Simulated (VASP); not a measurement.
# Te2Pt (P-3m1) in VASP: further runs

One crystal, Te2Pt, is run at these levels: PBEsol+U; tasks: single point.

Everything below comes from runs of VASP 6.6.1. Logs are shortened: lines on timing, memory, paths and dates and some standing lists are left out, and cuts for length are marked.

## Step 1: Starting point

The structure is trigonal, space group P-3m1 (No. 164). The conventional cell has a = 4.018 Å, b = 4.018 Å, c = 5.212 Å, α = 90.00°, β = 90.00°, γ = 120.00°. Pt (site symmetry -3m) is surrounded by 6 Te at 2.66 Å. Te (site symmetry 3m) is surrounded by 3 Pt at 2.66 Å.

## Step 2: Single point, PBEsol+U, collinear spin, ferromagnetic start

File INCAR:

```
SYSTEM = Te2Pt
PREC = Accurate
ENCUT = 520
EDIFF = 1E-6
ISMEAR = 0
SIGMA = 0.05
LREAL = .FALSE.
LASPH = .TRUE.
NELM = 60
ALGO = Normal
ISIF = 2
LWAVE = .FALSE.
LCHARG = .TRUE.
ISPIN = 2
MAGMOM = 0.5 0.5 0 0 0 0
LORBIT = 11
LMAXMIX = 4
LDAU = .TRUE.
LDAUTYPE = 2
LDAUL = 2 -1
LDAUU = 2 0
LDAUJ = 0 0
LDAUPRINT = 1
GGA = PS
LELF = .TRUE.
LVHAR = .TRUE.
NBANDS = 35
```

File KPOINTS:

```
regular mesh
0
G
  7 7 4
  0 0 0
```

File POSCAR:

```
Te2Pt
1.0
    4.0179994500      0.0000000000      0.0000000000
   -2.0089997300      3.4796896000      5.2119993300
    0.0000000000      0.0000000000     10.4239986600
Pt Te
2 4
Direct
    0.0000000000      0.0000000000      0.0000000000
    0.0000000000      0.0000000000      0.5000000000
    0.3333333333      0.6666666667      0.7916666667
    0.6666666667      0.3333333333      0.2083333334
    0.3333333333      0.6666666667      0.2916666666
    0.6666666667      0.3333333333      0.7083333334
```

Potentials or basis: VASP PAW PBE potentials, release 64 (Pt, Te).

Started as:

```bash
> cat potpaw_PBE.64/Pt/POTCAR potpaw_PBE.64/Te/POTCAR > POTCAR
> mpirun -np 1 vasp_std > vasp.out
```

OUTCAR:

```text
SYSTEM = Te2Pt
   PREC = Accurate
   ENCUT = 520
   EDIFF = 1E-6
   ISMEAR = 0
   LREAL = .FALSE.
   LASPH = .TRUE.
   NELM = 60
   ISIF = 2
   ISPIN = 2
   LORBIT = 11
   GGA = PS

 ion  position               nearest neighbor table
   1  0.000  0.000  0.000-   6 2.66   5 2.66   6 2.66   5 2.66   4 2.66   3 2.66
   2  0.000  0.000  0.500-   4 2.66   3 2.66   4 2.66   3 2.66   6 2.66   5 2.66
   3  0.333  0.667  0.792-   2 2.66   2 2.66   1 2.66   4 3.49   6 3.49   6 3.49   4 3.49   4 3.49
                             6 3.49
   4  0.667  0.333  0.208-   2 2.66   2 2.66   1 2.66   5 3.49   3 3.49   5 3.49   3 3.49   3 3.49
                             5 3.49
   5  0.333  0.667  0.292-   1 2.66   1 2.66   2 2.66   4 3.49   6 3.49   6 3.49   4 3.49   4 3.49
                             6 3.49
   6  0.667  0.333  0.708-   1 2.66   1 2.66   2 2.66   3 3.49   5 3.49   5 3.49   3 3.49   3 3.49
                             5 3.49

  LATTYP: Found a body centered orthorhombic cell.
 ALAT       =     4.0179994500
 B/A-ratio  =     1.7320508095
 C/A-ratio  =     2.5943255567

  Lattice vectors:

 A1 = (   2.0089997200,   3.4796896000,  -5.2119993300)
 A2 = (  -2.0089997200,  -3.4796896000,  -5.2119993300)
 A3 = (  -2.0089997300,   3.4796896000,   5.2119993300)

Analysis of symmetry for initial positions (statically):
=====================================================================
 Subroutine PRICEL returns following result:

  LATTYP: Found a hexagonal cell.
 ALAT       =     4.0179994509
 C/A-ratio  =     1.2971627781
[... 12 lines left out ...]
 Subroutine GETGRP returns: Found  4 space group operations
 (whereof  4 operations were pure point group operations)
 out of a pool of  8 trial point group operations.

The static configuration has the point symmetry C_2h.

Analysis of symmetry for dynamics (positions and initial velocities):
=====================================================================
 Subroutine PRICEL returns following result:

  LATTYP: Found a hexagonal cell.
 ALAT       =     4.0179994509
 C/A-ratio  =     1.2971627781
[... 12 lines left out ...]
 Subroutine GETGRP returns: Found  4 space group operations
 (whereof  4 operations were pure point group operations)
 out of a pool of  8 trial point group operations.

The dynamic configuration has the point symmetry C_2h.

Analysis of structural, dynamic, and magnetic symmetry:
=====================================================================
 Subroutine PRICEL returns following result:

  LATTYP: Found a hexagonal cell.
 ALAT       =     4.0179994509
 C/A-ratio  =     1.2971627781
[... 12 lines left out ...]
 Subroutine GETGRP returns: Found  4 space group operations
 (whereof  4 operations were pure point group operations)
 out of a pool of  8 trial point group operations.

The overall configuration has the point symmetry C_2h.

 Subroutine INISYM returns: Found  4 space group operations
 (whereof  4 operations are pure point group operations),
 and found     2 'primitive' translations

----------------------------------------------------------------------------------------

                                     Primitive cell

  volume of cell :      72.8710

  direct lattice vectors                    reciprocal lattice vectors
    -2.008999720 -3.479689600  0.000000000     0.000000000 -0.287381955  0.000000000
     4.017999450  0.000000000  0.000000000     0.248880074 -0.143690977  0.000000000
     0.000000000  0.000000000  5.211999330     0.000000000  0.000000000  0.191864952

  length of vectors
     4.017999451  4.017999450  5.211999330     0.287381955  0.287381955  0.191864952

  position of ions in fractional coordinates (direct lattice)
     0.000000000  0.000000000  0.000000000
     0.333333333  0.666666667  0.250000000
     0.666666667  0.333333333  0.750000000

  ion indices of the primitive-cell ions
   primitive index   ion index
                 1           1
                 2           3
                 3           4

----------------------------------------------------------------------------------------
[... 124 lines left out ...]
   IVDW    =     0    specifies the selected vdW correction
   LEPSILON=     F    determine dielectric tensor
   LRPA    =     F    only Hartree local field effects (RPA)
 spin polarized calculation
 Gauss-broadening in eV      SIGMA  =   0.05
  energy-cutoff  :      520.00
  volume of cell :      145.74
 maximum number of plane-waves:      3947
 NGX is ok and might be reduce to    30
   NGX = 15   NGY = 25   NGZ = 39

 number of electron      43.9999998 magnetization      -0.0050110

atom =   1  type =  1  l = 2

 onsite density matrix

spin component  1

  0.8371  0.0000  0.0000  0.0678 -0.0000
  0.0000  0.8034 -0.0003 -0.0000  0.0684
  0.0000 -0.0003  0.8886  0.0000  0.0001
  0.0678 -0.0000  0.0000  0.8029 -0.0000
 -0.0000  0.0684  0.0001 -0.0000  0.8363

spin component  2

  0.8370  0.0000  0.0000  0.0678 -0.0000
  0.0000  0.8033 -0.0003 -0.0000  0.0684
  0.0000 -0.0003  0.8886  0.0000  0.0001
  0.0678 -0.0000  0.0000  0.8029 -0.0000
 -0.0000  0.0684  0.0001 -0.0000  0.8363

 occupancies and eigenvectors

  o =  0.7495  v =  0.0000  0.0000  0.0000  0.0000  0.0000 -0.0000  0.7855  0.0021  0.0000 -0.6188      0.0000  0.0000  0.0000  0.0000  0.0000  0.0000  0.0000  0.0000  0.0000  0.0000
  o =  0.7495  v = -0.0000  0.7855  0.0021  0.0000 -0.6188  0.0000  0.0000  0.0000  0.0000  0.0000      0.0000  0.0000  0.0000  0.0000  0.0000  0.0000  0.0000  0.0000  0.0000  0.0000
  o =  0.7501  v =  0.0000  0.0000  0.0000  0.0000  0.0000  0.6148  0.0000 -0.0000 -0.7887 -0.0000      0.0000  0.0000  0.0000  0.0000  0.0000  0.0000  0.0000  0.0000  0.0000  0.0000
  o =  0.7501  v =  0.6148  0.0000 -0.0000 -0.7886 -0.0000  0.0000  0.0000  0.0000  0.0000  0.0000      0.0000  0.0000  0.0000  0.0000  0.0000  0.0000  0.0000  0.0000  0.0000  0.0000
  o =  0.8886  v =  0.0000  0.0000  0.0000  0.0000  0.0000 -0.0000  0.0571  0.9955 -0.0000  0.0758      0.0000  0.0000  0.0000  0.0000  0.0000  0.0000  0.0000  0.0000  0.0000  0.0000
  o =  0.8886  v = -0.0000  0.0574  0.9954 -0.0000  0.0762  0.0000  0.0000  0.0000  0.0000  0.0000      0.0000  0.0000  0.0000  0.0000  0.0000  0.0000  0.0000  0.0000  0.0000  0.0000
  o =  0.8899  v =  0.0000  0.0000  0.0000  0.0000  0.0000  0.7887  0.0000  0.0000  0.6148  0.0000      0.0000  0.0000  0.0000  0.0000  0.0000  0.0000  0.0000  0.0000  0.0000  0.0000
  o =  0.8899  v =  0.7886  0.0000  0.0000  0.6148  0.0000  0.0000  0.0000  0.0000  0.0000  0.0000      0.0000  0.0000  0.0000  0.0000  0.0000  0.0000  0.0000  0.0000  0.0000  0.0000
  o =  0.8902  v =  0.0000  0.0000  0.0000  0.0000  0.0000  0.0000 -0.6162  0.0949  0.0000 -0.7819      0.0000  0.0000  0.0000  0.0000  0.0000  0.0000  0.0000  0.0000  0.0000  0.0000
  o =  0.8902  v =  0.0000 -0.6162  0.0954  0.0000 -0.7818  0.0000  0.0000  0.0000  0.0000  0.0000      0.0000  0.0000  0.0000  0.0000  0.0000  0.0000  0.0000  0.0000  0.0000  0.0000

atom =   2  type =  1  l = 2

 onsite density matrix

spin component  1

  0.8371  0.0000  0.0000  0.0678 -0.0000
  0.0000  0.8034 -0.0003 -0.0000  0.0684
  0.0000 -0.0003  0.8886  0.0000  0.0001
  0.0678 -0.0000  0.0000  0.8029 -0.0000
 -0.0000  0.0684  0.0001 -0.0000  0.8363

spin component  2

  0.8370  0.0000  0.0000  0.0678 -0.0000
  0.0000  0.8033 -0.0003 -0.0000  0.0684
  0.0000 -0.0003  0.8886  0.0000  0.0001
  0.0678 -0.0000  0.0000  0.8029 -0.0000
 -0.0000  0.0684  0.0001 -0.0000  0.8363

 occupancies and eigenvectors

  o =  0.7495  v =  0.0000  0.0000  0.0000  0.0000  0.0000 -0.0000  0.7855  0.0021  0.0000 -0.6188      0.0000  0.0000  0.0000  0.0000  0.0000  0.0000  0.0000  0.0000  0.0000  0.0000
  o =  0.7495  v = -0.0000  0.7855  0.0021  0.0000 -0.6188  0.0000  0.0000  0.0000  0.0000  0.0000      0.0000  0.0000  0.0000  0.0000  0.0000  0.0000  0.0000  0.0000  0.0000  0.0000
  o =  0.7501  v =  0.0000  0.0000  0.0000  0.0000  0.0000  0.6148  0.0000 -0.0000 -0.7887 -0.0000      0.0000  0.0000  0.0000  0.0000  0.0000  0.0000  0.0000  0.0000  0.0000  0.0000
  o =  0.7501  v =  0.6148  0.0000 -0.0000 -0.7886 -0.0000  0.0000  0.0000  0.0000  0.0000  0.0000      0.0000  0.0000  0.0000  0.0000  0.0000  0.0000  0.0000  0.0000  0.0000  0.0000
  o =  0.8886  v =  0.0000  0.0000  0.0000  0.0000  0.0000 -0.0000  0.0571  0.9955 -0.0000  0.0758      0.0000  0.0000  0.0000  0.0000  0.0000  0.0000  0.0000  0.0000  0.0000  0.0000
  o =  0.8886  v = -0.0000  0.0574  0.9954 -0.0000  0.0762  0.0000  0.0000  0.0000  0.0000  0.0000      0.0000  0.0000  0.0000  0.0000  0.0000  0.0000  0.0000  0.0000  0.0000  0.0000
  o =  0.8899  v =  0.0000  0.0000  0.0000  0.0000  0.0000  0.7887  0.0000  0.0000  0.6148  0.0000      0.0000  0.0000  0.0000  0.0000  0.0000  0.0000  0.0000  0.0000  0.0000  0.0000
  o =  0.8899  v =  0.7886  0.0000  0.0000  0.6148  0.0000  0.0000  0.0000  0.0000  0.0000  0.0000      0.0000  0.0000  0.0000  0.0000  0.0000  0.0000  0.0000  0.0000  0.0000  0.0000
  o =  0.8902  v =  0.0000  0.0000  0.0000  0.0000  0.0000  0.0000 -0.6162  0.0949  0.0000 -0.7819      0.0000  0.0000  0.0000  0.0000  0.0000  0.0000  0.0000  0.0000  0.0000  0.0000
  o =  0.8902  v =  0.0000 -0.6162  0.0954  0.0000 -0.7818  0.0000  0.0000  0.0000  0.0000  0.0000      0.0000  0.0000  0.0000  0.0000  0.0000  0.0000  0.0000  0.0000  0.0000  0.0000

 number of electron      43.9999998 magnetization       0.0005056

 Free energy of the ion-electron system (eV)
  ---------------------------------------------------
  ext. energy  EPLUGINS =         0.00000000
  ---------------------------------------------------
  free energy    TOTEN  =       -27.64323562 eV

  energy without entropy =      -27.63960323  energy(sigma->0) =      -27.64141943

 E-fermi :   8.6572     XC(G=0): -10.6752

 val. band max:        8.6520913803   @ k =   0.4286   0.1429   0.0000
 cond. band min:       8.6616838267   @ k =   0.2857   0.4286   0.2500
 fundamental gap:      0.0095924464
 Fermi energy:         8.6571651135

 spin component 1

 k-point     1 :       0.0000    0.0000    0.0000
  band No.  band energies     occupation
      1      -5.5838      1.00000
      2      -3.5482      1.00000
      3      -3.1209      1.00000
      4      -2.0692      1.00000
      5       1.1780      1.00000
      6       1.6842      1.00000
[... 1769 lines left out ...]
     33      16.0254      0.00000
     34      17.0857      0.00000

 [... further k-points ...]

 [bands above 34 left out]

------------------------ aborting loop because EDIFF is reached ----------------------------------------

  FORCE on cell =-STRESS in cart. coord.  units (eV):
  Direction    XX          YY          ZZ          XY          YZ          ZX
  --------------------------------------------------------------------------------------
  -------------------------------------------------------------------------------------
  Total        2.0633670      2.0799861      1.8470798     -0.0000000     -0.1270937      0.0000000
  in kB       22.6830969     22.8657942     20.3053984     -0.0000000     -1.3971722      0.0000000
  external PRESSURE =      21.9514298 kB  Pullay stress =       0.0000000 kB

 VOLUME and BASIS-vectors are now :
 -----------------------------------------------------------------------------
  energy-cutoff  :      520.00
  volume of cell :      145.74
      direct lattice vectors                 reciprocal lattice vectors
     4.017999450  0.000000000  0.000000000     0.248880074  0.143690978  0.000000000
    -2.008999730  3.479689600  5.211999330     0.000000000  0.287381955  0.000000000
     0.000000000  0.000000000 10.423998660     0.000000000 -0.143690977  0.095932476

 POSITION                                       TOTAL-FORCE (eV/Angst)
 -----------------------------------------------------------------------------------
      0.00000      0.00000      0.00000         0.000000     -0.000000     -0.000000
      0.00000      0.00000      5.21200         0.000000     -0.000000     -0.000000
     -0.00000      2.31979     11.72700        -0.000000      0.015251      0.587782
      2.00900      1.15990      3.90900         0.000000     -0.015251     -0.587782
     -0.00000      2.31979      6.51500        -0.000000      0.015251      0.587782
      2.00900      1.15990      9.12100         0.000000     -0.015251     -0.587782
 -----------------------------------------------------------------------------------
    total drift:                                0.000000     -0.000000     -0.000000

  FREE ENERGIE OF THE ION-ELECTRON SYSTEM (eV)
  ---------------------------------------------------
  free  energy   TOTEN  =       -27.6432356195 eV

  energy  without entropy=      -27.6396032309  energy(sigma->0) =      -27.64141943

 total charge

# of ion       s       p       d       tot
------------------------------------------
    1        0.671   0.668   8.280   9.619
    2        0.671   0.668   8.280   9.619
    3        1.398   1.864   0.074   3.336
    4        1.398   1.864   0.074   3.336
    5        1.398   1.864   0.074   3.336
    6        1.398   1.864   0.074   3.336
--------------------------------------------------
tot          6.935   8.791  16.856  32.583

 magnetization (x)

# of ion       s       p       d       tot
------------------------------------------
    1       -0.000  -0.000   0.000   0.000
    2       -0.000  -0.000   0.000   0.000
    3       -0.000   0.000   0.000   0.000
    4       -0.000   0.000   0.000   0.000
    5       -0.000   0.000   0.000   0.000
    6       -0.000   0.000   0.000   0.000
--------------------------------------------------
tot         -0.000   0.000   0.000   0.000
```

Run time: 15 min. Hardware: 1 thread of Intel Xeon Platinum 8375C at 2.90GHz (Ice Lake), shared host; peak memory 0.71 GiB.

What came out:

```
Free energy                                           : -27.6432 eV
Pressure                                              : 2.2 GPa
Largest force                                         : 0.588 eV/Å
Band gap on the k mesh                                : none (metal or under the smearing width)
Net moment                                            : 0.00 μB per cell
Valence electrons inside the program's atomic spheres : Pt 9.62; Te 3.34
```

Forces on the atoms (eV/Å):
```
Pt   0.000  0.000  0.000
Pt   0.000  0.000  0.000
Te   0.000  0.015  0.588
Te   0.000 -0.015 -0.588
Te   0.000  0.015  0.588
Te   0.000 -0.015 -0.588
```

Eigenvalues of the final occupation matrices:
```csv
site,spin,trace,eigenvalues
site 1 d,1,4.17,0.75 0.75 0.89 0.89 0.89
site 1 d,2,4.17,0.75 0.75 0.89 0.89 0.89
site 2 d,1,4.17,0.75 0.75 0.89 0.89 0.89
site 2 d,2,4.17,0.75 0.75 0.89 0.89 0.89
```

Caveat: the PAW data sets were made with another functional, which shifts forces and pressure a little; the U is typed as a test and isn't derived for this compound. The state reached can hang on the start; a lower one may exist.

(Part 1 of 2 ends here.)
